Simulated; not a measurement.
**HgTe: symmetry broken, then relaxed**

Method: DFT PBE, scalar-relativistic, plane waves, PAW. Cutoff 420 eV, Γ-centred 10×10×10 k-points, Gaussian smearing of 0.15 eV. Spin–orbit coupling is left out, which can shift energies with elements as heavy as these. No spin polarisation. Energies are free energies at this smearing, counted from the undisturbed cell; pressure is positive in compression.

The starting cell (relaxed at this level):

```xyz
2
Lattice="0.0000 3.3248 3.3248 3.3248 0.0000 3.3248 3.3248 3.3248 0.0000" Properties=species:S:1:pos:R:3 pbc="T T T"
Hg    0.0000    0.0000    0.0000
Te    4.9872    4.9872    4.9872
```

The atoms are displaced (Å, in the unstrained cell):

```
atom ux uy uz
 Hg1  -0.157  -0.096  -0.425
 Te2   0.157   0.096   0.425
```

Cell and atoms are then relaxed.

Q: Does the relaxation return to the undisturbed structure?

A: Yes (up to a choice of domain or origin): same space group and volume, and an energy 0.0 meV/atom from it. The disturbance itself cost 1346.5 meV/atom. The final space group reads F-43m (tolerance 0.05 Å) and the volume changes by -0.03 %.

Final structure:

```
Hg Te
1.0
    -0.00046    3.32257    3.32653
     3.32313   -0.00040    3.32647
     3.32364    3.32302   -0.00091
Hg Te
1 1
Direct
  0.00003 0.99998 0.00003
  0.74997 0.75002 0.74997
```

The relaxation, step by step (energy from the first step; small jumps at an unchanged geometry come where the plane waves are selected anew for the new cell):

```
step  ΔE (meV/atom) largest force component (eV/Å) pressure (GPa)
   1            0.0                           8.187           17.87
   2        -1118.5                           1.412            3.16
   3        -1233.5                           1.100            3.09
   4        -1321.7                           0.159            3.00
   5        -1342.8                           0.039           -0.91
   6        -1346.5                           0.001            0.03
   7        -1346.5                           0.001            0.03
```

Wall time of the runs with 2 atoms in the input, where recorded: PBE single point (2 runs), 6.9 to 32 s each on 1 to 2 threads; PBE cell relaxation, 3.8 min on 2 threads. They ran on AMD EPYC (Zen 3) or Intel Xeon Platinum 8375C (Ice Lake). Launch command of the longest: `dft run input.yaml --threads 2 --pin off --max-ram 5120MiB --backend cpu --events-out ev --progress --plain --runs-dir out`. This isn't a like-for-like benchmark. The hosts were shared with other jobs. The program was a development build.
